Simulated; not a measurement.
**CaYAl3O7 — quadrupolar parameters**

The cell is a computed structure from the Materials Project (it need not be an observed phase), atoms as given.

```yaml
crystal:
  lattice:
    - [5.47829, -5.49459, 0.00000]
    - [5.47829, 5.49459, 0.00000]
    - [0.00000, 0.00000, 5.09811]
  atoms:
    - { symbol: Ca, position: [0.33892, 0.66108, 0.51543] }
    - { symbol: Ca, position: [0.66108, 0.33892, 0.51543] }
    - { symbol: Y, position: [0.16153, 0.16153, 0.48500] }
    - { symbol: Y, position: [0.83847, 0.83847, 0.48500] }
    - { symbol: Al, position: [0.50000, 0.00000, 0.00086] }
    - { symbol: Al, position: [0.00000, 0.50000, 0.00086] }
    - { symbol: Al, position: [0.14261, 0.85739, 0.95620] }
    - { symbol: Al, position: [0.35433, 0.35433, 0.04400] }
    - { symbol: Al, position: [0.85739, 0.14261, 0.95620] }
    - { symbol: Al, position: [0.64567, 0.64567, 0.04400] }
    - { symbol: O, position: [0.33730, 0.91336, 0.79921] }
    - { symbol: O, position: [0.15631, 0.40208, 0.20481] }
    - { symbol: O, position: [0.66270, 0.08664, 0.79921] }
    - { symbol: O, position: [0.84369, 0.59792, 0.20481] }
    - { symbol: O, position: [0.59792, 0.84369, 0.20481] }
    - { symbol: O, position: [0.91336, 0.33730, 0.79921] }
    - { symbol: O, position: [0.40208, 0.15631, 0.20481] }
    - { symbol: O, position: [0.08664, 0.66270, 0.79921] }
    - { symbol: O, position: [0.13073, 0.86927, 0.29873] }
    - { symbol: O, position: [0.34719, 0.34719, 0.70265] }
    - { symbol: O, position: [0.86927, 0.13073, 0.29873] }
    - { symbol: O, position: [0.65281, 0.65281, 0.70265] }
    - { symbol: O, position: [0.50000, 0.50000, 0.18335] }
    - { symbol: O, position: [0.00000, 0.00000, 0.79487] }
```

Atoms are numbered from 1 in the order listed; like atoms form one site, named after its first atom.

Computed with an electronic-structure code: DFT, PBE, plane waves and PAW, scalar-relativistic, 420 eV cutoff, Γ-centred 3×3×5 k-points, Fermi–Dirac smearing 0.02 eV.

Conventions: |V_zz| ≥ |V_yy| ≥ |V_xx|, η = (V_xx − V_yy)/V_zz, C_Q = eQV_zz/h. Directions are in the Cartesian axes of the cell vectors above, for the atom listed; none is given where the gradient is under 0.02 or η is above 0.95.

```csv
site,first atom,first shell,V_zz (10²¹ V/m²),η,"direction of V_zz (x, y, z)"
Ca,1,8 O at 2.43–2.92 Å,-3.38,0.34,0.00 0.92 0.40
Y,3,8 O at 2.32–2.85 Å,-11.18,0.25,0.99 0.00 -0.11
Al5,5,4 O at 1.76–1.77 Å,-0.73,0.79,-0.70 0.71 0.00
Al7,7,4 O at 1.75–1.77 Å,-1.98,0.65,0.00 0.20 0.98
Al8,8,4 O at 1.74–1.78 Å,-1.97,0.49,0.14 0.00 0.99
O11,11,"2 Al at 1.76 Å, angle 116°; also 1 Ca at 2.43 Å, 1 Y at 2.85 Å",-1.50,0.07,0.25 0.89 0.39
O12,12,"2 Al at 1.77–1.78 Å, angle 114°; also 1 Y at 2.35 Å, 1 Ca at 2.92 Å",-1.91,0.69,0.82 0.17 0.55
O19,19,"1 Al at 1.75 Å; also 2 Y at 2.47 Å, 1 Ca at 2.54 Å",1.72,0.33,0.00 0.47 0.88
O20,20,"1 Al at 1.74 Å; also 1 Y at 2.32 Å, 2 Ca at 2.62 Å",-1.60,0.27,0.00 1.00 0.00
O23,23,"2 Al at 1.75 Å, angle 132°; also 2 Ca at 2.45 Å",1.22,0.66,1.00 0.00 0.00
O24,24,"2 Al at 1.77 Å, angle 125°; also 2 Y at 2.37 Å",0.54,0.99,–
```

At O23 V_zz runs parallel to the line that joins its two neighbours (within 1°).

Without spin–orbit coupling (the program notes it for Y) the gradients can shift by some per cent, and by up to a factor of two, as the program warns. Where η is near 1 the sign of V_zz means little.

Hardware: 1 thread of Arm Neoverse V1 (aarch64; 8 cores open to the job, memory cap 2.5 GiB, no GPU), a shared host with a load of 0.3 a core. Wall time 63 s, CPU time 63 s, peak memory 0.65 GiB.
